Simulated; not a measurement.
Ti2C: the effect of target pressure

The system is Ti2C.

```
Ti C
1.0
     1.54070    0.88952    4.81377
    -1.54070    0.88952    4.81377
     0.00000   -1.77905    4.81377
Ti C
2 1
Direct
  0.75450 0.75450 0.75450
  0.24550 0.24550 0.24550
  0.50000 0.50000 0.50000
```

The cell comes from a database or a generator and needn't be the stable form of this composition.

Alike in all runs:

* Program: an electronic-structure code
* Task: relaxation of cell and atoms
* Functional: PBEsol
* Potentials or basis: all-electron LAPW, scalar-relativistic
* Basis error allowed: 0.002 eV/atom
* k mesh: 10 × 10 × 10
* Occupations: fermi-dirac, width 0.05 eV
* Spin: no spin polarisation

Each run relaxes the cell or the atoms first.

**Question.** One run gave: relaxed volume 12.08 Å³/atom. Which target pressure did it use?
A. 30 GPa
B. 5 GPa
C. 10 GPa
D. 20 GPa
E. 0 GPa

**Answer.** C.

| target pressure | relaxed volume (Å³/atom) |
| --- | --- |
| 0 GPa | 12.84 |
| 5 GPa | 12.42 |
| 10 GPa | 12.08 |
| 20 GPa | 11.51 |
| 30 GPa | 11.05 |

Caveats: the volume moved by over 15 % (some runs).

Run times: 5 timed runs behind this (PBEsol cell relaxation; inputs of 3 atoms) needed 53 to 64 s of wall time each (median 55 s), on 2 threads of Arm Neoverse V2. The hosts were shared with other jobs. The program was a development build.
